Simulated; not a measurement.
# Relaxing HfMo₂

All numbers below come from DFT PBE, scalar-relativistic, plane waves, PAW. Cutoff 420 eV, Γ-centred k mesh, Gaussian smearing, no spin polarisation in the final step.

This is the end of a relaxation of cell and atoms.

```xyz
3
Lattice="0.0000 2.3950 6.7830 1.6170 0.0000 6.7830 1.6170 2.3950 0.0000" Properties=species:S:1:pos:R:3 pbc="T T T"
Hf    0.0000    0.0000    0.0000
Mo    1.6170    2.3950    4.4154
Mo    1.6170    2.3950    9.1506
```

Formation energies are uncorrected and refer to the elements' standard structures at the same level.

(1) What space group does it have?

(2) What is its formation energy per atom?

(3) Is it a metal?

Results:

(1) Fmmm (No. 69). Conventional cell: a = 3.234 Å, b = 4.790 Å, c = 13.566 Å. Hf has 4 Mo at 2.87 Å, 4 Hf at 2.89 Å, 2 Hf at 3.23 Å and 4 Mo at 3.37 Å; Mo is coordinated by 2 Mo at 2.61 Å, 2 Hf at 2.87 Å, 4 Mo at 2.89 Å, 4 Mo at 3.15–3.23 Å and 2 Hf at 3.37 Å.

(2) 0.06 eV/atom.

(3) Yes, bands cross the Fermi level on the 18×18×18 mesh.

The final run used a 18×18×18 mesh on its 3-atom cell and 0.10 eV smearing. For metals, differences of a few meV/atom aren't resolved. Spin–orbit coupling is left out.

Cost: 2 runs of about 7.6 core-minutes in all, on Intel Xeon Platinum 8375C (Ice Lake) (shared hosts).